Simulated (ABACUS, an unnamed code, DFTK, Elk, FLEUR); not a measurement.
**GaP: energy against volume and a worked fit**

```xyz
2
Lattice="0.0000 2.7252 2.7252 2.7252 0.0000 2.7252 2.7252 2.7252 0.0000" Properties=species:S:1:pos:R:3 pbc="T T T"
Ga    0.0000    0.0000    0.0000
P     4.0879    4.0879    4.0879
```

The cell was scaled at fixed shape and fractions and run with FLEUR, all-electron, FLAPW; PBE, k mesh 8 × 8 × 8 on the cell of 2 atoms, fermi-dirac occupations of 0.05 eV, no spin polarisation, no spin-orbit coupling. Energies are those that the program minimises, any entropy of the smearing included.

```tsv
V (Å³/atom)	energy over the lowest row (meV/atom)
19.0260	45.52
19.4308	26.47
19.8356	?
20.2404	4.32
20.6452	0.17
21.0500	0.00
21.4548	3.43
```

**Question.** Fit the third-order Birch-Murnaghan form, give V0, B0 and B′, and predict the energy left open.

**Answer.** With y = (V0/V)^(2/3), E = E0 + (9 V0 B0/16) [(y - 1)³ B′ + (y - 1)² (6 - 4y)]. Least squares through the rows shown give V0 = 20.8634 Å³/atom, E0 = -0.39 meV, B0 = 76.86 GPa (1 eV/Å³ = 160.218 GPa) and B′ = 4.47, with a largest miss of 0.01 meV. At V = 19.8356 the form with these constants gives 12.93 meV; the run gave 12.93 meV an atom. Other set-ups at this level, from all their volumes (Å³/atom, GPa): ABACUS, PseudoDojo NC SR 0.4.1 PBE standard, plane waves: V0 20.892, B0 76.76; the unnamed code, unnamed-code PAW (earlier soft set): V0 20.871, B0 76.89; DFTK, PseudoDojo SR PBE 0.4.1 standard (PBE): V0 20.894, B0 76.73; Elk, all-electron APW+lo, large basis: V0 20.867, B0 76.82. Measured volume: 20.24 Å³/atom (pmc:10995952, doi:10.1021/acs.cgd.3c01337), so the fit lies +3.1 % from it. Measured modulus: 87.5 GPa (arxiv:1709.06667), so the fit lies -12.2 % from it. The runs are for a static lattice.

Wall times with 2 atoms in the input: PBE equation of state in the unnamed code, 9.8 s on one thread. The times give a sense of scale. The hosts were shared, so the times are rough. The unnamed code was a development build.
